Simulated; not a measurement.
This input for Cs₂O was spoiled on purpose:

```yaml
crystal:
  lattice:
    - [2.125635205103, 1.227236057882, 7.530905082897]
    - [-2.125635205103, 1.227236057882, 7.530905082897]
    - [0.0, -2.454472115713, 7.530905082905]
  atoms:
    - { symbol: Cs, position: [0.2662697745, 0.2662697745, 0.2662697745] }
    - { symbol: Cs, position: [0.7337302255, 0.7337302255, 0.7337302255] }
    - { symbol: O, position: [0.0, 0.0, 0.0] }
basis:
  ecutwfc: "50 eV"
  ecutrho_ratio: 4
kpoints:
  mp_grid: { grid: [10, 10, 10] }
hamiltonian:
  xc: pbe
scf:
  occupations: { method: gaussian, width: 0.05 }
  max_iter: 60
output:
  forces: true
  stress: true
```

Launched as:
```sh
dft run input.yaml --threads 2 --pin off --max-ram 2662MiB --backend cpu --events-out ev --progress --plain --runs-dir out
```

What is wrong with it?

A cutoff far too low. Against the sound input: basis.ecutwfc: 420 → "50 eV" (the cap on iterations is only a precaution).

What the program printed:

```
Warning: basis.ecutwfc = 50 eV is below the records' recommended 420 eV, and the density's cutoff is lower with it unless basis.ecutrho_ratio is high enough to keep the records' density cutoff: compare with a run at a higher cutoff
Warning: basis.ecutrho_ratio = 4 (ecutrho = 200 eV) is below the records' recommended 1680 eV
```

SCF trace (energy estimate counted from the last row):
```tsv
iteration	ΔE (eV)	density residual (eV)
1	-77.806	2.19e2
2	-2.205	7.52e0
3	-0.308	1.22e0
4	-0.036	1.41e-1
5	1.9e-03	4.53e-4
6	1.8e-03	1.84e-5
7	0.000	3.17e-6
8	0.000	6.85e-7
9	0.000	8.80e-9
```

```
SCF 1 converged in 9 iterations: F = -11766.745608 eV  dr2 = 8.80e-9
SCF converged after 9 iterations
Free energy (F): -11766.745608 eV
E sigma→0 (E₀):  -11766.745608 eV
Fermi energy:    6.448709 eV
--- Forces (eV/Å), atoms counted from 1 ---
  atom   1  Cs     0.00000000     0.00000000    -0.25809749
  atom   2  Cs     0.00000000     0.00000000     0.25809749
  atom   3  O      0.00000000     0.00000000     0.00000000
--- Stress (GPa, compression-positive) ---
       -3.243577       0.000000       0.000000
        0.000000      -3.243577       0.000000
        0.000000       0.000000      -1.333028
  P = ⅓ Tr σ = -2.6067 GPa (-26.067 kbar)
```

The run converged all the same; its warnings (cutoff below recommended) point to the fault. Its energy lies 47563 meV/atom from the sound one. It ran for 0.97 s on 2 threads of Arm Neoverse V2, with other jobs on the host, peak memory 0.27 GiB. The run before the change (PBE, 420 eV, 10×10×10 mesh) gave:

| run | P (GPa) | gap on the mesh (eV) | cell moment (μB) | largest force component (eV/Å) |
| --- | --- | --- | --- | --- |
| sound | 0.0 | 0.54 | – | 0.000 |
| spoiled | -2.6 | 0.64 | – | 0.258 |

The chain of runs began from a cell as deposited in COD, expanded in volume. The relaxation kept the space group but changed the cell's proportions, one axis by 12 % at equal volume, so the results may not describe the measured structure. The database's entry of this formula in the relaxed cell's space group, R-3m, has axes of 4.256 × 4.256 × 18.990 Å and 33.10 Å³/atom (1963), the relaxed one 4.251 × 4.251 × 22.593 Å and 39.29.

Of that run: Kohn–Sham gaps of semilocal functionals lie under measured ones, often by a third or more.
